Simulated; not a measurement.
Input of a run:

The input input.yaml:

```yaml
crystal:
  lattice:
    - [4.3113997005, 0.0, 0.0]
    - [-2.1556998503, 3.7337816665, 0.0]
    - [0.0, 0.0, 7.08878558]
  atoms:
    - { symbol: In, position: [0.3333333333, 0.6666666667, 0.00058814] }
    - { symbol: In, position: [0.6666666667, 0.3333333333, 0.50058814] }
    - { symbol: As, position: [0.3333333333, 0.6666666667, 0.37491186] }
    - { symbol: As, position: [0.6666666667, 0.3333333333, 0.87491186] }
hamiltonian:
  xc: revpbe0
  pseudopotentials: { kind: paw }
kpoints:
  mp_grid: { grid: [4, 4, 2] }
scf:
  occupations: { method: fermi_dirac, width: 0.05 }
output:
  forces: true
  stress: true
relax:
  f_tol: 0.01
  max_steps: 40
  cell: { stress_tol: 0.05 }
```

Potentials or basis: built-in PAW.

The run is started by

```sh
$ dft run input.yaml --threads 2 --pin off --max-ram 5632MiB --backend cpu --events-out ev --progress --plain --runs-dir out
```

(1) Estimate the relaxed cell.

(2) Predict the band gap on the k mesh.

## Answers

(1) a = 4.339 Å, b = 4.339 Å, c = 7.078 Å, α = 90.00°, β = 90.00°, γ = 120.00°.

(2) 1.07 eV, direct.

Caveat: the k mesh is coarse (spacing up to 0.44 Å⁻¹), so the values aren't converged; the plane-wave basis is chosen anew once the cell has moved, so the energies of steps on either side of that aren't comparable; spin-orbit coupling is left out, which moves the levels of the heavy elements.

The revPBE0 cell relaxation behind this (4 atoms in its input) took 88 s of wall time on 2 threads of Intel Xeon at 2.6 GHz (Ice Lake), with a peak memory of 1.2 GiB. The host was shared with other jobs. The program was a development build.
